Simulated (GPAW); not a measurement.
# AlP (F-43m) in GPAW: further runs

The runs below take AlP through single point, with LDA, PBE, AM05.

All numbers are computed with GPAW 26.7.0; they aren't measurements. Logs are shortened: lines on timing, memory, paths and dates and some standing lists are left out, and cuts for length are marked. The log counts tension as positive stress, the text compression.

**Experimental background.**

A printed reference work, data compilation reports, for a bulk crystal of AlP at 4.2 K: band gap 2.505 eV (indirect).

How close the calculation comes is told below.

**1. Starting point**

The structure is cubic, space group F-43m (No. 216). The conventional cell has a = 5.451 Å, b = 5.451 Å, c = 5.451 Å, α = 90.00°, β = 90.00°, γ = 90.00°. Around P (site symmetry -43m) lie 4 Al at 2.36 Å. Al (site symmetry -43m) has 4 P at 2.36 Å as nearest neighbours.

**2. Single point, LDA**

The input, run.py:

```python
from ase import Atoms
from ase.dft.bandgap import bandgap
from ase.io import write
from ase.units import Bohr, GPa
from gpaw import GPAW, PW
from gpaw.elf import elf_from_dft_calculation

atoms = Atoms(['P', 'Al'],
              cell=[[0.0, 2.7255, 2.7255],
                    [2.7255, 0.0, 2.7255],
                    [2.7255, 2.7255, 0.0]],
              scaled_positions=[[0.75, 0.75, 0.75],
                                [0.0, 0.0, 0.0]],
              pbc=True)

calc = GPAW(mode=PW(600),
            xc='LDA',
            kpts={'size': (8, 8, 8), 'gamma': True},
            occupations={'name': 'fermi-dirac', 'width': 0.05},
            nbands=11,
            convergence={'density': 1e-05, 'energy': 1e-05},
            maxiter=150,
            txt='gpaw.txt')
atoms.calc = calc
energy = atoms.get_potential_energy()
forces = atoms.get_forces()
stress = atoms.get_stress()
calc.write('gs.gpw')
write('result.traj', atoms)
print(f'Energy: {energy:.6f} eV')
print('Forces (eV/A):')
print(forces.round(4))
print('Stress (GPa):', (stress / GPa).round(3))
print('Fermi level:', round(calc.get_fermi_level(), 4), 'eV')
print(f'Gap: {bandgap(calc)[0]:.4f} eV, direct: {bandgap(calc, direct=True)[0]:.4f} eV')

# fields on the real-space grid
write('density.cube', atoms, data=calc.get_pseudo_density() * Bohr**3)
write('potential.cube', atoms, data=calc.get_electrostatic_potential())
write('elf.cube', atoms, data=elf_from_dft_calculation(calc).data)
```

Potentials or basis: the program's PAW data sets (release 1.2.1) made for this functional, pw.

The run is started by

```bash
$ OMP_NUM_THREADS=1 python run.py
```

gpaw.txt:

```text
__  _  _
 | _ |_)|_||  |
 |__||  | ||/\| - 26.7.0

Input parameters:
  mode=PW(ecut=600.0),
  convergence={'density': 1e-05, 'energy': 1e-05},
  kpts=MonkhorstPack(size=(8, 8, 8), gamma=True),
  maxiter=150,
  nbands=11,
  occupations=Occupations(name='fermi-dirac', width=0.05),
  xc=XC(name='LDA')

Diagonalizing LCAO Hamiltonian
Converting LCAO to pw mode

                    P

       Al

Atoms  # Å, Bohr magnetons
|   | symbol |        x |        y |        z |    initial magnetic moments |
|---|--------|----------|----------|----------|-----------------------------|
| 0 |      P | 4.088250 | 4.088250 | 4.088250 | ( 0.0000,  0.0000,  0.0000) |
| 1 |     Al | 0.000000 | 0.000000 | 0.000000 | ( 0.0000,  0.0000,  0.0000) |

Unit cell  # Å
| periodic |        x |        y |        z |  lengths |    angles |
|----------|----------|----------|----------|----------|-----------|
|      yes | 0.000000 | 2.725500 | 2.725500 | 3.854439 | 60.000000 |
|      yes | 2.725500 | 0.000000 | 2.725500 | 3.854439 | 60.000000 |
|      yes | 2.725500 | 2.725500 | 0.000000 | 3.854439 | 60.000000 |

Number of symmetries: 24
Symmetry operations  # r_c * U_cc + t_c -> r_c
|    | kind |            matrix            |
|----|------|------------------------------|
|  0 |  E   |  1, 0, 0,  0, 1, 0,  0, 0, 1 |
|  1 |  σ   |  1, 0, 0,  0, 0, 1,  0, 1, 0 |
|  2 |  σ   |  1, 0,-1,  0, 1,-1,  0, 0,-1 |
|  3 |  C3  |  1, 0,-1,  0, 0,-1,  0, 1,-1 |
|  4 |  C3  |  1,-1, 0,  0,-1, 1,  0,-1, 0 |
|  5 |  σ   |  1,-1, 0,  0,-1, 0,  0,-1, 1 |
|  6 |  σ   |  0, 1, 0,  1, 0, 0,  0, 0, 1 |
|  7 |  C3  |  0, 1, 0,  0, 0, 1,  1, 0, 0 |
|  8 |  C2  |  0, 1,-1,  1, 0,-1,  0, 0,-1 |
|  9 |  S4  |  0, 1,-1,  0, 0,-1,  1, 0,-1 |
| 10 |  C3  |  0, 0, 1,  1, 0, 0,  0, 1, 0 |
| 11 |  σ   |  0, 0, 1,  0, 1, 0,  1, 0, 0 |
| 12 |  S4  |  0, 0,-1,  1, 0,-1,  0, 1,-1 |
| 13 |  C3  |  0, 0,-1,  0, 1,-1,  1, 0,-1 |
| 14 |  S4  |  0,-1, 1,  1,-1, 0,  0,-1, 0 |
| 15 |  C2  |  0,-1, 1,  0,-1, 0,  1,-1, 0 |
| 16 |  C3  |  0,-1, 0,  1,-1, 0,  0,-1, 1 |
| 17 |  S4  |  0,-1, 0,  0,-1, 1,  1,-1, 0 |
| 18 |  S4  | -1, 1, 0, -1, 0, 1, -1, 0, 0 |
| 19 |  C3  | -1, 1, 0, -1, 0, 0, -1, 0, 1 |
| 20 |  C3  | -1, 0, 1, -1, 1, 0, -1, 0, 0 |
| 21 |  S4  | -1, 0, 1, -1, 0, 0, -1, 1, 0 |
| 22 |  σ   | -1, 0, 0, -1, 1, 0, -1, 0, 1 |
| 23 |  C2  | -1, 0, 0, -1, 0, 1, -1, 1, 0 |

BZ-sampling:
  Number of BZ points: 512
  Number of IBZ points: 29

  Monkhorst-Pack size: [8, 8, 8]
  Monkhorst-Pack shift: [0.0625, 0.0625, 0.0625]

K-points  # in reciprocal-cell coordinates
|     |                                coordinates |     weight |
|-----|--------------------------------------------|------------|
|   0 | (  0.00000000,   0.00000000,   0.00000000) | 0.00195312 |
|   1 | (  0.12500000,   0.12500000,   0.00000000) | 0.01171875 |
|   2 | (  0.12500000,   0.12500000,   0.12500000) | 0.01562500 |
|   3 | (  0.25000000,   0.12500000,   0.12500000) | 0.02343750 |
|   4 | (  0.25000000,   0.25000000,   0.00000000) | 0.01171875 |
|   5 | (  0.25000000,   0.25000000,   0.12500000) | 0.04687500 |
|   6 | (  0.25000000,   0.25000000,   0.25000000) | 0.01562500 |
|   7 | (  0.37500000,   0.25000000,  -0.37500000) | 0.04687500 |
|   8 | (  0.37500000,   0.25000000,   0.12500000) | 0.04687500 |
|   9 | (  0.37500000,   0.25000000,   0.25000000) | 0.04687500 |
| ... |                                            |            |
|  28 | (  0.50000000,   0.50000000,   0.50000000) | 0.00781250 |

Plane wave coefficients: 1365
Cutoff: 600.0 eV

Spin-components: 1 (collinear spins)
Bands:           11
Projectors:      10
Spin-degeneracy: 2
Datatype:        complex128

Parallelization:
  kpt:    1
  domain: 1
  band:   1

Density:
  Valence electrons: 8.0
  Components: 1
  Grid points: [24 24 24]
  Charge: 0.0  # |e|

Potential:
  Grid points: [24 24 24]

species:
  P:
    name:    Phosphorus
    Z:       15.0
    valence: 5
    core:    10
    charge:  0.0  # [|e|]
    compensation charges:
      type: gauss
      rc: 0.30  # [Å]
      lmax: 2
    cutoffs:
      filter: 1.69  # [Å]
      core: 1.81  # [Å]
    projectors
    | kind |    occ | energy [eV] | rcut [Å] |
    |------|--------|-------------|----------|
    |   3s |  2.000 |     -14.015 |    0.953 |
    |   3p |  3.000 |      -5.596 |    0.953 |
    |    s |        |      13.197 |    0.953 |
    |    p |        |      21.615 |    0.953 |
    |    d |        |       0.000 |    0.953 |

    Using partial waves for P as LCAO basis

  Al:
    name:    Aluminium
    Z:       13.0
    valence: 3
    core:    10
    charge:  0.0  # [|e|]
    compensation charges:
      type: gauss
      rc: 0.34  # [Å]
      lmax: 2
    cutoffs:
      filter: 1.91  # [Å]
      core: 2.36  # [Å]
    projectors
    | kind |    occ | energy [eV] | rcut [Å] |
    |------|--------|-------------|----------|
    |   3s |  2.000 |      -7.830 |    1.085 |
    |   3p |  1.000 |      -2.783 |    1.085 |
    |    s |        |      19.382 |    1.085 |
    |    p |        |      24.428 |    1.085 |
    |    d |        |       0.000 |    1.085 |

    Using partial waves for Al as LCAO basis

Reference energy: -15851.027115  # eV

eigensolver:
  PPCG
  Converge bands: occupied
  niter=2

density mixing:
  MSR1-Mixer
  Pratt-step length: 0.05
  Maximum mixing coefficient: 0.75
  Old densities: 10
  SVD Regularization: 0.005
  Good broyden scale: 1.0
  Trust region scale: 1.0
  Backstep threshold: 4.0
  History deletion threshold: 6.0
  Fourier metric: weight=20.0, sigma=0.015

occupation numbers:
  Fermi-Dirac:
    width: 0.0500  # eV

poisson solver:
  ecut: 4800.0  # eV

xc functional:
  name: None

convergence criteria:
- Maximum integral of absolute [dens]ity change: 1e-05 electrons / valence electron
- Maximum [total energy] change in last 3 cyles: 1e-05 eV / valence electron
- Maximum integral of absolute [eigenst]ate change: 4e-08 eV^2 / valence electron
maximum number of iterations: 150

SCF iterations
|iter     | |      energy | eigst |  dens |
|---------|-|-------------|-------|-------|
|iter:   1| |  -11.705341 | -0.19 |       |
|iter:   2| |  -11.650833 | -2.32 | -0.77 |
|iter:   3| |  -11.391775 | -1.77 | -0.81 |
|iter:   4| |  -11.389632 | -3.38 | -1.51 |
|iter:   5| |  -11.389600 | -4.49 | -2.10 |
|iter:   6| |  -11.389611c| -5.92 | -2.75 |
|iter:   7| |  -11.389611c| -7.47c| -3.70 |
|iter:   8| |  -11.389611c| -7.64c| -4.17 |
|iter:   9| |  -11.389611c| -8.83c| -5.45c|

Converged in 9 steps
Energy contributions relative to reference atoms: (reference = -15851.027115)

Energy contributions:
  Kinetic:          15.113501
  Coulomb:         -13.302543
  Zero:             -0.018410
  External:          0.000000
  Xc:              -13.182160
  Entropy:          -0.000000
  Spinorbit:         0.000000
  ----------------------------
  Free energy:     -11.389611
  Extrapolated:    -11.389611

dipole moment: (-6.454235, -6.454235, -6.454235)  # |e|*Ang

Fermi level: 4.848
Eigenvalues  # (at kpt = [0.000, 0.000, 0.000])
| band index |      eig [eV] | occ [0-2] |
|------------|---------------|-----------|
|          0 |        -7.423 |     2.000 |
|          1 |         4.120 |     2.000 |
|          2 |         4.120 |     2.000 |
|          3 |         4.120 |     2.000 |
|          4 |         7.275 |     0.000 |
|          5 |         8.600 |     0.000 |
|          6 |         8.600 |     0.000 |
|          7 |         8.600 |     0.000 |
|          8 |        12.912 |     0.000 |
|          9 |        12.912 |     0.000 |
|         10 |        14.158 |     0.000 |

Gap: 1.437 eV
Transition (v -> c):
  (s=0, k=0, n=3, [0.00, 0.00, 0.00]) -> (s=0, k=24, n=4, [0.50, 0.50, 0.00])
Direct/indirect transitions are different
Direct gap: 3.155 eV
Transition at: (s=0, k=0, n=3, [0.00, 0.00, 0.00])

Forces  # eV/Ang
|        x |       y |        z |
|----------|---------|----------|
| -0.00000 | 0.00000 | -0.00000 |  # P    0
|  0.00000 | 0.00000 |  0.00000 |  # Al   1

Stress tensor  # eV/Ang^3
|        x |        y |        z |
|----------|----------|----------|
| 0.004239 | 0.000000 | 0.000000 |
| 0.000000 | 0.004239 | 0.000000 |
| 0.000000 | 0.000000 | 0.004239 |

# Writing to gs.gpw (mode='')
```

Run time: 12 s. Hardware: 1 thread of Arm Neoverse V1, shared host; peak memory 0.14 GiB.

What came out:

```
Free energy            : -11.3896 eV
Pressure               : -0.7 GPa
Band gap on the k mesh : 1.44 eV, indirect (least direct gap 3.16 eV)
```

Levels at points of the mesh, in eV from the valence-band top:
```csv
k point,band 1,band 2,band 3,band 4,band 5,band 6,band 7
"(0.00, 0.00, 0.00)",-11.54,0.00,0.00,0.00,3.16,4.48,4.48
"(0.50, 0.50, 0.00)",-9.16,-5.37,-2.13,-2.13,1.44,2.33,10.94
"(0.50, 0.50, 0.50)",-9.84,-5.60,-0.77,-0.77,2.68,4.73,4.73
```

**3. Single point, PBE**

Changes to run.py since step 2:

```diff
@@ -3,5 +3,4 @@
 from ase.io import write
-from ase.units import Bohr, GPa
+from ase.units import GPa
 from gpaw import GPAW, PW
-from gpaw.elf import elf_from_dft_calculation
 
@@ -16,3 +15,3 @@
 calc = GPAW(mode=PW(600),
-            xc='LDA',
+            xc='PBE',
             kpts={'size': (8, 8, 8), 'gamma': True},
@@ -35,6 +34 @@
 print(f'Gap: {bandgap(calc)[0]:.4f} eV, direct: {bandgap(calc, direct=True)[0]:.4f} eV')
-
-# fields on the real-space grid
-write('density.cube', atoms, data=calc.get_pseudo_density() * Bohr**3)
-write('potential.cube', atoms, data=calc.get_electrostatic_potential())
-write('elf.cube', atoms, data=elf_from_dft_calculation(calc).data)
```

Potentials or basis: GPAW PAW data sets (gpaw-data 1.2.1), pw.

The run is started by

```bash
$ OMP_NUM_THREADS=1 python run.py
```

Wall time 12 s (1 thread of Arm Neoverse V1, shared host); peak memory 0.14 GiB.

Results (log left out):

- Free energy: -10.3258 eV
- Pressure: 3.0 GPa
- Band gap on the k mesh: 1.57 eV, indirect (least direct gap 3.34 eV)

Levels at points of the mesh, in eV from the valence-band top:
```
           k point  band 1  band 2  band 3  band 4  band 5  band 6  band 7
(0.00, 0.00, 0.00)  -11.54    0.00    0.00    0.00    3.34    4.56    4.56
(0.50, 0.50, 0.00)   -9.18   -5.33   -2.11   -2.11    1.57    2.47   11.11
(0.50, 0.50, 0.50)   -9.84   -5.55   -0.77   -0.77    2.83    4.81    4.81
```

**4. Single point, AM05**

Changes to run.py since step 3:

```diff
@@ -4,3 +4,5 @@
 from ase.units import GPa
-from gpaw import GPAW, PW
+from gpaw import GPAW, PW, setup_paths
+
+setup_paths.insert(0, '.')
 
@@ -15,3 +17,3 @@
 calc = GPAW(mode=PW(600),
-            xc='PBE',
+            xc='AM05',
             kpts={'size': (8, 8, 8), 'gamma': True},
```

Potentials or basis: PAW data sets generated in the run's folder for this functional, pw.

The run is started by

```bash
$ gpaw-setup -f AM05 Al P
$ OMP_NUM_THREADS=1 python run.py
```

gpaw.txt:

```text
__  _  _
 | _ |_)|_||  |
 |__||  | ||/\| - 26.7.0

Input parameters:
  mode=PW(ecut=600.0),
  convergence={'density': 1e-05, 'energy': 1e-05},
  kpts=MonkhorstPack(size=(8, 8, 8), gamma=True),
  maxiter=150,
  nbands=11,
  occupations=Occupations(name='fermi-dirac', width=0.05),
  xc=XC(name='AM05')

Diagonalizing LCAO Hamiltonian
Converting LCAO to pw mode

                    P

       Al

Atoms  # Å, Bohr magnetons
|   | symbol |        x |        y |        z |    initial magnetic moments |
|---|--------|----------|----------|----------|-----------------------------|
| 0 |      P | 4.088250 | 4.088250 | 4.088250 | ( 0.0000,  0.0000,  0.0000) |
| 1 |     Al | 0.000000 | 0.000000 | 0.000000 | ( 0.0000,  0.0000,  0.0000) |

Unit cell  # Å
| periodic |        x |        y |        z |  lengths |    angles |
|----------|----------|----------|----------|----------|-----------|
|      yes | 0.000000 | 2.725500 | 2.725500 | 3.854439 | 60.000000 |
[... 180 lines left out ...]
  Coulomb:         -13.504658
  Zero:             -0.022775
  External:          0.000000
  Xc:              -12.340114
  Entropy:          -0.000000
  Spinorbit:         0.000000
  ----------------------------
  Free energy:     -10.536202
  Extrapolated:    -10.536202

dipole moment: (-6.389092, -6.389092, -6.389092)  # |e|*Ang

Fermi level: 5.042
Eigenvalues  # (at kpt = [0.000, 0.000, 0.000])
| band index |      eig [eV] | occ [0-2] |
|------------|---------------|-----------|
|          0 |        -7.244 |     2.000 |
|          1 |         4.287 |     2.000 |
|          2 |         4.287 |     2.000 |
|          3 |         4.287 |     2.000 |
|          4 |         7.595 |     0.000 |
|          5 |         8.790 |     0.000 |
|          6 |         8.790 |     0.000 |
|          7 |         8.790 |     0.000 |
|          8 |        13.043 |     0.000 |
|          9 |        13.043 |     0.000 |
|         10 |        14.593 |     0.000 |

Gap: 1.490 eV
Transition (v -> c):
  (s=0, k=0, n=3, [0.00, 0.00, 0.00]) -> (s=0, k=24, n=4, [0.50, 0.50, 0.00])
Direct/indirect transitions are different
Direct gap: 3.308 eV
Transition at: (s=0, k=0, n=3, [0.00, 0.00, 0.00])

Forces  # eV/Ang
|       x |       y |       z |
|---------|---------|---------|
| 0.00000 | 0.00000 | 0.00000 |  # P    0
| 0.00000 | 0.00000 | 0.00000 |  # Al   1

Stress tensor  # eV/Ang^3
|         x |         y |         z |
|-----------|-----------|-----------|
| -0.008691 |  0.000000 | -0.000000 |
|  0.000000 | -0.008691 |  0.000000 |
| -0.000000 |  0.000000 | -0.008691 |

# Writing to gs.gpw (mode='')
```

stdout:

```text
Energy: -10.536202 eV
Forces (eV/A):
[[0. 0. 0.]
 [0. 0. 0.]]
Stress (GPa): [-1.393 -1.393 -1.393  0.    -0.     0.   ]
Fermi level: 5.0418 eV
Gap: 1.4899 eV, direct: 3.3083 eV
```

Run time: 14 s. Hardware: 1 thread of Arm Neoverse V1, shared host; peak memory 0.14 GiB.

Results:

* Free energy: -10.5362 eV
* Pressure: 1.4 GPa
* Band gap on the k mesh: 1.49 eV, indirect (least direct gap 3.31 eV)

Levels at points of the mesh, in eV from the valence-band top:
| k point | band 1 | band 2 | band 3 | band 4 | band 5 | band 6 | band 7 |
| --- | --- | --- | --- | --- | --- | --- | --- |
| (0.00, 0.00, 0.00) | -11.53 | 0.00 | 0.00 | 0.00 | 3.31 | 4.50 | 4.50 |
| (0.50, 0.50, 0.00) | -9.15 | -5.34 | -2.14 | -2.14 | 1.49 | 2.41 | 11.04 |
| (0.50, 0.50, 0.50) | -9.82 | -5.58 | -0.77 | -0.77 | 2.79 | 4.75 | 4.75 |

**5. Summary**

```tsv
level	potentials or basis	gap on the mesh (eV)	pressure (GPa)
LDA	the program's PAW data sets (release 1.2.1) made for this functional, pw	1.44	-0.7
PBE	GPAW PAW data sets (gpaw-data 1.2.1), pw	1.57	3.0
AM05	PAW data sets generated in the run's folder for this functional, pw	1.49	1.4
```

Alike in all rows: task single point; no spin polarisation; cell as given; k mesh 8 × 8 × 8; cutoff (eV) 600; smearing fermi-dirac 0.05 eV.

Absolute energies hang on the potentials; compare differences alone.

**6. How close it comes**

Step 2. A measured gap of AlP is 2.505 eV (indirect; 4.2 K; a printed reference work, data compilation); the calculated 1.44 eV misses it by -1.07 eV. The value is that of LDA on a finite k mesh, which can miss the band edges, without temperature or zero-point motion. Semilocal functionals fall short of measured gaps as a rule.

Step 3. Measured gap of AlP: 2.505 eV (indirect; 4.2 K; a printed reference work, data compilation). This calculation gives 1.57 eV (-0.94 eV). The value is that of PBE on a finite k mesh, which can miss the band edges, without temperature or zero-point motion. Semilocal functionals fall short of measured gaps as a rule.

Step 4. Measured gap of AlP: 2.505 eV (indirect; 4.2 K; a printed reference work, data compilation). This calculation gives 1.49 eV (-1.02 eV). The value is that of AM05 on a finite k mesh, which can miss the band edges, without temperature or zero-point motion. Semilocal functionals fall short of measured gaps as a rule.
